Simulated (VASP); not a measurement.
# TiPbO₃: electric field gradients, by functional

TiPbO₃, P4mm (no. 99), 5 atoms in the cell.

| Functional | Vzz of O (V/Å²) | Vzz of Ti (V/Å²) | Vzz of Pb (V/Å²) |
|---|---|---|---|
| PBE | -9.45 | 19.35 | -51.53 |
| HSE06 | -3.80 | 22.72 | -66.04 |
| PBE0 | -3.81 | 22.80 | -66.42 |
| B3LYP | -5.09 | 23.71 | -65.38 |

Limits: The O sites differ; the column shows the first in the POSCAR; spin-orbit coupling is left out, which can matter next to heavy atoms.

## Input of the first row

INCAR:
```
GGA      = PE             # functional
PREC     = Accurate       # precision mode
ENCUT    = 600            # plane-wave cutoff, eV
EDIFF    = 1E-7           # SCF threshold, eV
LREAL    = False          # projectors in reciprocal space
LASPH    = True           # aspherical terms in the spheres
ALGO     = Normal         # electronic algorithm
NELM     = 120            # most SCF steps
LWAVE    = False          # write WAVECAR
LCHARG   = False          # write CHGCAR
ISMEAR   = 0              # smearing method
SIGMA    = 0.02           # smearing width, eV
KPAR     = 4            
LEFG     = True         
QUAD_EFG = 0 302 -25.58  
```

KPOINTS:
```
k-points
0
Gamma
  4 4 4
```

POSCAR:
```
TiPbO3
1.0
    3.8795519000      0.0000000000      0.0000000000
    0.0000000000      3.8795519000      0.0000000000
    0.0000000000      0.0000000000      4.2858876200
Pb Ti O
1 1 3
Direct
    0.0000000000      0.0000000000      0.1235879500
    0.5000000000      0.5000000000      0.5825144400
    0.5000000000      0.5000000000      0.9957823200
    0.5000000000      0.0000000000      0.4941576500
    0.0000000000      0.5000000000      0.4941576500
```

Commands:
```
cat potpaw_PBE.64/Pb_d/POTCAR potpaw_PBE.64/Ti_sv/POTCAR potpaw_PBE.64/O/POTCAR > POTCAR
mpirun -np 4 vasp_std > vasp.out
```

VASP 6.6.1 took 28 s on 4 cores (Intel Xeon Platinum 8259CL @ 2.50GHz (Skylake/Cascade Lake)), a shared host.
